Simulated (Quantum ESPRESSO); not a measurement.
# SiC (Moissanite 3C): from the cell to the phonon bands

Wanted: phonon bands, density of states and zone-centre response of SiC (Moissanite 3C).

Calculated with Quantum ESPRESSO 7.5; DFT LDA, scalar-relativistic, plane waves, PseudoDojo norm-conserving pseudopotentials.

Experimental background.

“On melting of silicon carbide under pressure” (2012, arxiv:1210.3244) quotes from earlier work for SiC, 3C polytype (zincblende) (single crystals from silicon oxide and carbon black reaction at 2800 K, annealed in air): lattice constant a (a of cubic 3C-SiC starting crystals) 4.357 Å [Starting-material characterisation; no method, uncertainty or temperature given].

“Infrared properties of SiC particles” (1999, arxiv:astro-ph/9903031) quotes from earlier work for SiC, 3C (beta, cubic zinc blende) (literature average; scatter up to 0.2): ε∞ (high-frequency dielectric constant) 6.49 [average of published experimental values; polytype label garbled in the row, 3C inferred …].

“Insight into the structural, elastic and electronic properties of a new orthorhombic 6O-SiC polytype” (2020, pmc:7200658) reports for SiC, cubic 3C zincblende, by micro-Raman, 532 nm (natural grain in siliceous breccia, 300 K): Raman mode (TO) 796 cm⁻¹ [natural crystal in rock pores].

For SiC, 3C (zinc blende) (high-purity CVD 3C-SiC wafer, 292 K), “Optical properties of silicon carbide for astrophysical applications I. New laboratory infrared reflectance spectra and optical constants” (2008, arxiv:0803.1210) gives, by FTIR reflectance, classical dispersion analysis: infrared mode (TO at Gamma) about 797.5 cm⁻¹ [TO position from reflectance band and dispersion fit; imperfect surface polish].

## Step 1: Set-up

Symmetry: F-43m, No. 216, cubic system. The conventional cell has a = 4.358 Å, b = 4.358 Å, c = 4.358 Å, α = 90.00°, β = 90.00°, γ = 90.00°. Nearest to Si lie 4 C at 1.89 Å. Nearest to C lie 4 Si at 1.89 Å. Farther neighbours are not listed.

## Step 2: A first look

Before anything dear is run, a loose run with smearing shows whether this is a metal and how far the cell is from rest.

File probe.in:

```
&CONTROL
  calculation = 'scf'
  prefix      = 'x'
  outdir      = './tmp'
  pseudo_dir  = './pseudo'
  tprnfor     = .true.
  tstress     = .true.
  verbosity   = 'high'
/
&SYSTEM
  ibrav       = 2
  celldm(1)   = 8.23542645
  nat         = 2
  ntyp        = 2
  ecutwfc     = 90.0
  occupations = 'smearing'
  smearing    = 'gaussian'
  degauss     = 0.01
/
&ELECTRONS
  conv_thr         = 1.0d-07
  mixing_beta      = 0.7
  electron_maxstep = 100
/
ATOMIC_SPECIES
 Si     28.0850  Si.upf
 C      12.0110  C.upf
ATOMIC_POSITIONS crystal
 Si     0.000000000   0.000000000   0.000000000
 C      0.250000000   0.250000000   0.250000000
K_POINTS automatic
 8 8 8 0 0 0
```

On the command line:

```bash
> OMP_NUM_THREADS=1 mpirun -n 4 pw.x -nk 4 -in probe.in > probe.out
```

What it wrote:

```text
[banners, grids, parts of the stress and lines that vanish by symmetry left out]
Program PWSCF v.7.5
     bravais-lattice index     =            2
     lattice parameter (alat)  =       8.2354  a.u.
[...]
kinetic-energy cutoff     =      90.0000  Ry
     charge density cutoff     =     360.0000  Ry
     scf convergence threshold =      1.0E-07
[...]
Exchange-correlation= SLA  PW   NOGX NOGC
                           (   1   4   0   0   0   0   0)
[...]
24 Sym. Ops. (no inversion) found
[...]
(     0          1          0      )
                  (     0          0          1      )
[...]
(  0.0000000  1.0000000  0.0000000 )
                  (  0.0000000  0.0000000  1.0000000 )
[...]
(     1          0         -1      )
                  (     0          0         -1      )
[...]
(  0.0000000  1.0000000  0.0000000 )
[...]
(    -1          0          1      )
                  (    -1          0          0      )
[...]
(  0.0000000  0.0000000  1.0000000 )
                  (  0.0000000 -1.0000000  0.0000000 )
[...]
number of k points=    29  Gaussian smearing, width (Ry)=  0.0100
[...]
End of self-consistent calculation
[...]
the Fermi energy is     9.9917 ev
!    total energy              =     -20.63322436 Ry
[...]
convergence has been achieved in   8 iterations
[...]
atom    1 type  1   force =     0.00000000    0.00000000    0.00000000
     atom    2 type  2   force =    -0.00000000    0.00000000   -0.00000000
[...]
Total force =     0.000000     Total SCF correction =     0.000000
[...]
total   stress  (Ry/bohr**3)                   (kbar)     P=      -48.87
[...]
XML data file, charge density, pseudopotentials, collected wavefunctions

   JOB DONE.
```

Elapsed: 2.9 s, on 4 MPI ranks of Arm Neoverse V1, shared host; 11 s of CPU time.

Read from the output:

```yaml
volume_per_atom: 10.35 Å³
pressure: -4.887 GPa
gap_on_the_k_mesh: 1.328 eV
```

A gap of 1.3 eV opens on this mesh, so the crystal is taken as an insulator; the start stands at -4.9 GPa.

## Step 3: Relaxation

The relaxation runs at a cutoff a fifth above that of the response, since stress converges more slowly with the basis than frequencies do. Forces and stress are brought to rest with tight thresholds.

File relax.in:

```
&CONTROL
  calculation   = 'vc-relax'
  prefix        = 'x'
  outdir        = './tmp'
  pseudo_dir    = './pseudo'
  tprnfor       = .true.
  tstress       = .true.
  forc_conv_thr = 2.0d-05
  etot_conv_thr = 1.0d-07
  nstep         = 40
/
&SYSTEM
  ibrav       = 2
  celldm(1)   = 8.23542645
  nat         = 2
  ntyp        = 2
  ecutwfc     = 108
  occupations = 'fixed'
  nbnd        = 6
/
&ELECTRONS
  conv_thr         = 1.0d-11
  mixing_beta      = 0.7
  electron_maxstep = 100
/
&IONS
/
&CELL
  press_conv_thr = 0.2
/
ATOMIC_SPECIES
 Si     28.0850  Si.upf
 C      12.0110  C.upf
ATOMIC_POSITIONS crystal
 Si     0.000000000   0.000000000   0.000000000
 C      0.250000000   0.250000000   0.250000000
K_POINTS automatic
 10 10 10 0 0 0
```

On the command line:

```bash
> OMP_NUM_THREADS=1 mpirun -n 4 pw.x -nk 4 -in relax.in > relax.out
```

What it wrote:

```text
[banners, grids, parts of the stress and lines that vanish by symmetry left out]
[banner, memory and clock lines left out]
Program PWSCF v.7.5

[...]
kinetic-energy cutoff     =     108.0000  Ry
     charge density cutoff     =     432.0000  Ry
     scf convergence threshold =      1.0E-11
[...]
energy convergence thresh.=      1.0E-07
     force convergence thresh. =      2.0E-05
     press convergence thresh. =      2.0E-01
     Exchange-correlation= SLA  PW   NOGX NOGC
                           (   1   4   0   0   0   0   0)
[...]
24 Sym. Ops. (no inversion) found
[...]
number of k points=    47
[...]
End of self-consistent calculation
[...]
highest occupied, lowest unoccupied level (ev):     9.2524   10.5812
!    total energy              =     -20.63331281 Ry
[...]
convergence has been achieved in  20 iterations
[...]
atom    1 type  1   force =    -0.00000000    0.00000000    0.00000000
     atom    2 type  2   force =     0.00000000    0.00000000   -0.00000000
     Total force =     0.000000     Total SCF correction =     0.000000
[...]
total   stress  (Ry/bohr**3)                   (kbar)     P=      -49.01
[...]
number of bfgs steps    =   0
[...]
CELL_PARAMETERS (alat=  8.23542645)
[...]
ATOMIC_POSITIONS (crystal)
Si               0.0000000000        0.0000000000       -0.0000000000
C                0.2500000000        0.2500000000        0.2500000000
[...]
New effective cutoffs (rho, wfc):  438.01  109.81
[...]
End of self-consistent calculation
[...]
highest occupied, lowest unoccupied level (ev):     9.5690   10.8774
!    total energy              =     -20.63383038 Ry
[...]
convergence has been achieved in  10 iterations
[...]
atom    1 type  1   force =     0.00000000    0.00000000   -0.00000000
     atom    2 type  2   force =    -0.00000000   -0.00000000    0.00000000
     Total force =     0.000000     Total SCF correction =     0.000000
[...]
total   stress  (Ry/bohr**3)                   (kbar)     P=        6.13
[...]
number of bfgs steps    =   1
[...]
CELL_PARAMETERS (alat=  8.23542645)
[...]
ATOMIC_POSITIONS (crystal)
Si              -0.0000000000       -0.0000000000        0.0000000000
C                0.2500000000        0.2500000000        0.2500000000
[...]
New effective cutoffs (rho, wfc):  437.21  109.61
[...]
End of self-consistent calculation
[...]
highest occupied, lowest unoccupied level (ev):     9.5339   10.8446
!    total energy              =     -20.63383795 Ry
[...]
convergence has been achieved in  10 iterations
[...]
atom    1 type  1   force =    -0.00000000    0.00000000   -0.00000000
     atom    2 type  2   force =     0.00000000    0.00000000    0.00000000
     Total force =     0.000000     Total SCF correction =     0.000000
[...]
total   stress  (Ry/bohr**3)                   (kbar)     P=       -0.20
[...]
number of bfgs steps    =   2
[...]
small trust_radius: resetting bfgs history
[...]
CELL_PARAMETERS (alat=  8.23542645)
[...]
ATOMIC_POSITIONS (crystal)
Si              -0.0000000000       -0.0000000000        0.0000000000
C                0.2500000000        0.2500000000        0.2500000000
[...]
New effective cutoffs (rho, wfc):  437.23  109.62
[...]
End of self-consistent calculation
[...]
highest occupied, lowest unoccupied level (ev):     9.5352   10.8458
!    total energy              =     -20.63383795 Ry
[...]
convergence has been achieved in   7 iterations
[...]
atom    1 type  1   force =     0.00000000    0.00000000    0.00000000
     atom    2 type  2   force =     0.00000000   -0.00000000    0.00000000
     Total force =     0.000000     Total SCF correction =     0.000000
[...]
total   stress  (Ry/bohr**3)                   (kbar)     P=        0.03
[...]
bfgs converged in   4 scf cycles and   3 bfgs steps
[...]
End of BFGS Geometry Optimization
     Final enthalpy           =     -20.6338379547 Ry
     File ./tmp/x.bfgs deleted, as requested
[...]
CELL_PARAMETERS (alat=  8.23542645)
[...]
ATOMIC_POSITIONS (crystal)
Si              -0.0000000000       -0.0000000000        0.0000000000
C                0.2500000000        0.2500000000        0.2500000000
[...]
Final scf calculation at the relaxed structure.
[...]
kinetic-energy cutoff     =     108.0000  Ry
     charge density cutoff     =     432.0000  Ry
     scf convergence threshold =      1.0E-13
[...]
press convergence thresh. =      2.0E-01
     Exchange-correlation= SLA  PW   NOGX NOGC
                           (   1   4   0   0   0   0   0)
[...]
24 Sym. Ops. (no inversion) found
[...]
number of k points=    47
[...]
c_bands:  2 eigenvalues not converged
     c_bands:  1 eigenvalues not converged
     c_bands:  1 eigenvalues not converged
[...]
c_bands:  1 eigenvalues not converged
[...]
End of self-consistent calculation
[...]
highest occupied, lowest unoccupied level (ev):     9.5352   10.8458
!    total energy              =     -20.63383593 Ry
[...]
convergence has been achieved in  16 iterations
[...]
atom    1 type  1   force =    -0.00000000   -0.00000000    0.00000000
     atom    2 type  2   force =     0.00000000   -0.00000000   -0.00000000
     Total force =     0.000000     Total SCF correction =     0.000000
[...]
total   stress  (Ry/bohr**3)                   (kbar)     P=        0.04
[...]
XML data file, charge density, pseudopotentials, collected wavefunctions
```

The job ended after 25 s (4 MPI ranks; 98 s of CPU time).

Step by step:

```tsv
step	energy less that of the first step (eV)	largest force (eV/Å)	pressure (GPa)	volume (Å³)
1	0.0000	0.0000	-4.90	20.69
2	-0.0070	0.0000	0.61	20.18
3	-0.0071	0.0000	-0.02	20.23
4	-0.0071	0.0000	0.00	20.23
5	-0.0071	0.0000	0.00	20.23
```

```tsv
conventional cell, symmetrised	before	after	change
a (Å)	4.358	4.326	-0.7 %
b (Å)	4.358	4.326	-0.7 %
c (Å)	4.358	4.326	-0.7 %
volume (Å³/atom)	10.35	10.12	-2.2 %
```

The relaxed structure:

```
Si C
1.0
    -2.16277    0.00000    2.16277
     0.00000    2.16277    2.16277
    -2.16277    2.16277    0.00000
Si C
1 1
Direct
  0.00000 0.00000 0.00000
  0.25000 0.25000 0.25000
```

The last row of the table of steps is pw.x's closing run on a basis chosen anew for the final cell, so its energy can jump.

This step gave:

```yaml
volume_per_atom: 10.12 Å³
pressure: 0.004 GPa
gap_on_the_k_mesh: 1.311 eV
```

The volume changes by -2.2 % from the cell with which this run began.

## Step 4: Self-consistent run for the response

The response is built on this ground state, so it is converged far tighter than an energy would need. With a gap, occupations are fixed, which also allows the response to an electric field.

File scf.in:

```
&CONTROL
  calculation = 'scf'
  prefix      = 'x'
  outdir      = './tmp'
  pseudo_dir  = './pseudo'
  tprnfor     = .true.
  tstress     = .true.
/
&SYSTEM
  ibrav       = 2
  celldm(1)   = 8.17407277
  nat         = 2
  ntyp        = 2
  ecutwfc     = 90.0
  occupations = 'fixed'
  nbnd        = 6
/
&ELECTRONS
  conv_thr         = 1.0d-12
  mixing_beta      = 0.7
  electron_maxstep = 100
/
ATOMIC_SPECIES
 Si     28.0850  Si.upf
 C      12.0110  C.upf
ATOMIC_POSITIONS crystal
 Si     0.000000000   0.000000000   0.000000000
 C      0.250000000   0.250000000   0.250000000
K_POINTS automatic
 12 12 12 0 0 0
```

On the command line:

```bash
> OMP_NUM_THREADS=1 mpirun -n 4 pw.x -nk 4 -in scf.in > scf.out
```

What it wrote:

```text
[banners, grids, parts of the stress and lines that vanish by symmetry left out]
[banner, memory and clock lines left out]
Program PWSCF v.7.5

[...]
kinetic-energy cutoff     =      90.0000  Ry
     charge density cutoff     =     360.0000  Ry
     scf convergence threshold =      1.0E-12
[...]
Exchange-correlation= SLA  PW   NOGX NOGC
                           (   1   4   0   0   0   0   0)
[...]
24 Sym. Ops. (no inversion) found
[...]
number of k points=    72
[...]
c_bands:  1 eigenvalues not converged
[...]
End of self-consistent calculation
[...]
highest occupied, lowest unoccupied level (ev):     9.5350   10.8458
!    total energy              =     -20.63383628 Ry
[...]
convergence has been achieved in  21 iterations
[...]
atom    1 type  1   force =     0.00000000   -0.00000000    0.00000000
     atom    2 type  2   force =    -0.00000000   -0.00000000    0.00000000
     Total force =     0.000000     Total SCF correction =     0.000000
[...]
total   stress  (Ry/bohr**3)                   (kbar)     P=        0.06
[...]
XML data file, charge density, pseudopotentials, collected wavefunctions
```

The job ended after 9.4 s (4 MPI ranks).

Numbers from this step:

| Quantity | Value |
| --- | --- |
| pressure | 0.006000 GPa |

The cell stands at 0.0060 GPa, close enough for phonons.

(Continued in part 2 of 4.)

[Host names and launcher messages were left out of these logs when they were recorded.]

[Logs are printed without paths, hosts, clocks, repeated set-up lines and the standing remarks that a program may print on its own settings, such as how far it seeks lower states.]

[Hosts, paths, dates, database ids (printed as entryN), source tags and the programs' standing remarks are cut or masked in the printed files.]
